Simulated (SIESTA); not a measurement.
CuPt in SIESTA: the effect of strain zz

The system is CuPt.

```
Pt Cu
1.0
     1.36230    0.78652    4.07468
    -1.36230    0.78652    4.07468
     0.00000   -1.57305    4.07468
Pt Cu
1 1
Direct
  0.50000 0.50000 0.50000
  0.00000 0.00000 0.00000
```

The cell comes from a database or a generator and needn't be the stable form of this composition.

The cell isn't the ideal one: cell strained along z.

Alike in all runs:

* Program: SIESTA 5.4.2
* Task: band structure
* Functional: PBEsol
* Potentials or basis: PseudoDojo 0.4 standard (PBEsol files)
* Basis: DZP (energy shift 0.003 Ry; two zetas on semicore shells)
* Grid cutoff: 800 Ry
* Energy shift: 0.003 Ry
* k mesh: 11 × 11 × 11
* Occupations: fermi-dirac, width 0.05 eV
* Spin: no spin polarisation

```tsv
strain zz	pressure (GPa)
-0.04	7.4
-0.02	?
0	-2.4
0.02	-6.3
0.04	-9.4
```

Question: What does the run with strain zz -0.02 give?

Answer: Pressure 2.1 GPa.

Worked out: A parabola through the other rows of the pressure, of slope -246 GPa per unit of strain zz there, gives 2.1 GPa, against the run's 2.1.

Caveats: short orbitals over semicore shells can move pressures by several GPa; the basis of atomic orbitals isn't converged, which shifts pressures, moduli and gaps.

Runs at the PBE level aren't shown here.

Run times: 5 timed runs behind this (PBEsol band structure; inputs of 2 atoms) took 3.7 to 4.6 min of wall time each (median 4.1 min), on one thread of Intel Xeon Platinum 8259CL (Skylake/Cascade Lake). Launch command of the longest: `siesta CuPt.fdf > CuPt.out 2>&1`. The hosts were shared, so the times are rough.
